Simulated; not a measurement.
**AlN (F-43m), a film clamped to a substrate**

These are results of DFT r2SCAN, scalar-relativistic, plane waves, PAW, not measurements. Settings: plane waves to 500 eV, k-mesh 10×10×10 (Γ-centred), Gaussian smearing 0.05 eV. No spin polarisation. Energies are free energies at this smearing, counted from the undisturbed cell; pressure is positive in compression.

Zero of the scan (relaxed at this level; this zinc-blende form isn't the usual structure):

```
Al N
1.0
     0.00000    2.18490    2.18490
     2.18490    0.00000    2.18490
     2.18490    2.18490    0.00000
Al N
1 1
Direct
  0.00000 0.00000 0.00000
  0.75000 0.75000 0.75000
```

The cell (2 atoms, V0 = 20.86 Å³) is strained by p along both x and y and by q along z, fractional coordinates fixed. τp = (1/V0) ∂E/∂p = (σxx + σyy)(1 + p)(1 + q) and τq = (1/V0) ∂E/∂q = σzz(1 + p)², with tension positive.

| p | q | ΔE (meV/atom) | τp (GPa) | τq (GPa) |
| --- | --- | --- | --- | --- |
| 0.000 | 0.000 | 0.00 | 0.01 | 0.00 |
| -0.015 | 0.000 | 7.08 | -14.72 | -5.04 |
| 0.015 | 0.000 | 6.68 | 13.48 | 4.66 |
| 0.000 | -0.015 | 2.26 | -5.04 | -4.64 |
| 0.000 | 0.015 | 2.25 | 4.66 | 4.60 |

Problem. Get the second derivatives of the energy density.

Solution. Central differences give A = ∂τp/∂p = 940 GPa (C11 + C22 + 2 C12), C = ∂τq/∂q = 308 GPa (C33) and the cross term B = ∂τq/∂p = 323 GPa (C13 + C23); ∂τp/∂q = 323 GPa must equal B, and any difference shows higher-order terms. The ions are clamped. In a cubic crystal C11 = C = 308, C12 = B/2 = 162 GPa and A should be 2(C11 + C12) = 939 GPa; the bulk modulus is (C11 + 2 C12)/3 = 210 GPa.

Problem. A film of this crystal grows with z along the normal on a substrate that imposes p. How does its thickness respond, and what does the misfit cost?

Solution. Count p and q from the stress-free cell. A free surface needs τq = 0, so q = −(B/C) p = -1.05 p. The energy density left is (A − B²/C) p²/2 = M p², with the biaxial modulus M = 300 GPa; a misfit of 1 % costs 1.95 meV/atom, against 3.06 meV/atom if the thickness were held.

Letting the thickness relax removes over a third of the misfit energy, yet the film doesn't keep its volume: the response of -1.05 p offsets only about half of the change in area. The reason lies in the tetrahedral network. A volume change stretches or shortens the strong, polar covalent Al–N bonds, whereas a tetragonal distortion along the cube axes leaves their lengths unchanged to first order and mainly bends the angles between them. Directional sp³ bonding resists that bending too, so the film settles on a compromise between the two. Clamping the ions costs nothing here, since symmetry forbids an internal displacement under these strains; C11, C12 and the biaxial modulus are therefore also the relaxed-ion values, which wouldn't hold for C44. In-plane compression costs more than equal tension, 7.08 against 6.68 meV/atom, as expected from the steep short-range repulsion. Whether a film stays coherent depends also on its thickness and on the energy of misfit dislocations, which the elastic cost alone doesn't settle.

Cost: 25 of the runs behind this (r2SCAN single point; inputs of 2 atoms) needed 1.3 to 3 s of wall time each (median 2.2 s), on 2 threads of Intel Xeon Platinum 8259CL (Skylake/Cascade Lake) or virtual AMD Turin (Zen 5). Launch command: `dft run input.yaml --threads 2 --pin off --max-ram 5120MiB --backend cpu --events-out ev --progress --plain --runs-dir out`. The hosts were shared, so the times are rough. The program was a development build.
